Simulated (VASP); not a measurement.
Crystal: LiHF2.

```xyz
4
Lattice="1.4670 0.8470 4.3667 -1.4670 0.8470 4.3667 0.0000 -1.6939 4.3667" Properties=species:S:1:pos:R:3 pbc="T T T"
Li    0.0000    0.0000    0.0000
H     0.0000    0.0000    6.5500
F     0.0000    0.0000    5.4143
F     0.0000    0.0000    7.6858
```

The cell comes from a database or a generator and needn't be the stable form of this composition.

Program: VASP 6.6.1. Alike in all runs: task single point; potentials or basis VASP PAW PBE potentials, release 64 (Li_sv, H, F); no spin polarisation; cell as given; cutoff (eV) 520; smearing gaussian 0.1 eV.

Question: Order these runs on this cell by their band gap on the k mesh, lowest first.
A. level revPBE; k mesh 6 × 6 × 6; mesh quality not flagged
B. level r2SCAN; k mesh 3 × 3 × 3; mesh quality coarse
C. level PBE; k mesh 6 × 6 × 6; mesh quality not flagged

Answer: C (8.43 eV), A (8.72 eV), B (9.30 eV).

Caveats: some runs use coarse meshes; an odd mesh through Γ misses points on the zone boundary, where band edges often lie (some runs).

A k mesh can miss the band edges, odd and even meshes differently.

Wall-clock times with 4 atoms in the input: revPBE single point, 27 s; r2SCAN single point, 28 s; PBE single point, 42 s. They ran on one MPI rank of Intel Xeon Platinum 8375C (Ice Lake). The times give a sense of scale, and aren't a controlled comparison. The hosts were shared with other jobs, which can slow a run.
